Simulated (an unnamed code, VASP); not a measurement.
## Al2O3: VASP beside the unnamed code

```
CELL_PARAMETERS angstrom
2.88432 0.00000 0.00000
-1.44216 2.49790 0.00000
0.00000 0.00000 9.33675
ATOMIC_POSITIONS crystal
Al 0.00000 0.00000 0.14999
Al 0.00000 0.00000 0.85001
O 0.33333 0.66667 0.22232
O 0.66667 0.33333 0.98393
O 0.33333 0.66667 0.77768
```

Alike in both runs: task single point; functional PBEsol; k mesh 9 × 9 × 4; occupations gaussian, width 0.05 eV; no spin polarisation.

```csv
,VASP,unnamed code
version,VASP 6.6.1,unnamed code
potentials or method,"VASP PAW PBE potentials, release 64 (Al, O)","scalar-relativistic, plane waves, PAW"
plane-wave cutoff (eV),520,420
valence electrons in the cell,24,24
```

The unnamed code gave:

* gap on the k mesh at the Fermi level (eV): 4.07
* least direct gap on the mesh (eV): 4.59
* pressure (GPa): -2.1
* largest component of the traceless stress (GPa): 0.60
* rms of the force components (eV/Å): 0.726

Question: Estimate VASP's values.

Answer: gap on the k mesh at the Fermi level (eV): 4.05; least direct gap on the mesh (eV): 4.58; pressure (GPa): -1.9; largest component of the traceless stress (GPa): 0.29; rms of the force components (eV/Å): 0.727.

Atom by atom the forces differ by 0.012 eV/Å (rms over components). With one functional, cell and mesh, what is left measures potentials, basis and numerics.

Caveats: the PAW data sets were made with another functional, which shifts forces and pressure a little (VASP); an odd mesh through Γ misses points on the zone boundary, where band edges often lie.
